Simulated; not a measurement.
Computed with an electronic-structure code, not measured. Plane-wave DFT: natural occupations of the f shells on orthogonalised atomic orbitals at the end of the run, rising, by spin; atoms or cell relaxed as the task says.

```
cell
1.0
     7.2868    0.0000    0.0000
     0.0000   -7.2868    0.0000
     0.0000    0.0000   -7.2868
Cu Gd In
16 4 4
Direct
  0.3755 0.8755 0.1245
  0.8755 0.3755 0.1245
  0.8755 0.8755 0.6245
  0.3755 0.3755 0.6245
  0.3755 0.1245 0.8755
  0.8755 0.6245 0.8755
  0.8755 0.1245 0.3755
  0.3755 0.6245 0.3755
  0.6245 0.8755 0.8755
  0.1245 0.3755 0.8755
  0.1245 0.8755 0.3755
  0.6245 0.3755 0.3755
  0.6245 0.1245 0.1245
  0.1245 0.6245 0.1245
  0.1245 0.1245 0.6245
  0.6245 0.6245 0.6245
  0.5000 0.5000 0.0000
  0.0000 0.0000 0.0000
  0.0000 0.5000 0.5000
  0.5000 0.0000 0.5000
  0.2500 0.2500 0.2500
  0.7500 0.7500 0.2500
  0.7500 0.2500 0.7500
  0.2500 0.7500 0.7500
```

Starting moments (μB): Gd number 1 7.63, Gd number 2 7.63, Gd number 3 7.63, Gd number 4 7.63; others 0.

cell charge: 0 e
spin: collinear
scf start: atoms
lower state search: off
functional: PBE
wave cutoff: 420 eV
k mesh: 3, 3, 3
k shift: 0, 0, 0 mesh steps
gaussian smearing: 0.05 eV
task: single point

Results:

```tsv
shell atom	shell element	shell spin	shell occupation 1 (e)	shell occupation 2 (e)	shell occupation 3 (e)	shell occupation 4 (e)	shell occupation 5 (e)	shell occupation 6 (e)	shell occupation 7 (e)
17	Gd	up	1	1	1	1	1	1	1
17	Gd	down	0.02	0.02	0.02	0.02	0.02	0.02	0.02
18	Gd	up	1	1	1	1	1	1	1
18	Gd	down	0.02	0.02	0.02	0.02	0.02	0.02	0.02
19	Gd	up	1	1	1	1	1	1	1
19	Gd	down	0.02	0.02	0.02	0.02	0.02	0.02	0.02
20	Gd	up	1	1	1	1	1	1	1
20	Gd	down	0.02	0.02	0.02	0.02	0.02	0.02	0.02
```

Caveats: Gd without a U keeps its half-filled shell, but its 4f levels lie too near the Fermi level; occupations loosely converged; open f or d shells may hold a state above the lowest.

Wall-clock times: PBE cell relaxation (6 atoms), 40 s; PBE single point (24 atoms), 59 s. They ran on 8 threads of Arm Neoverse V1. Launch command: `dft run input.yaml --threads 8 --pin off --max-ram 14336MiB --backend cpu --events-out ev --progress --plain --runs-dir out`. This isn't a like-for-like benchmark. The hosts were shared with other jobs. The program was a development build.
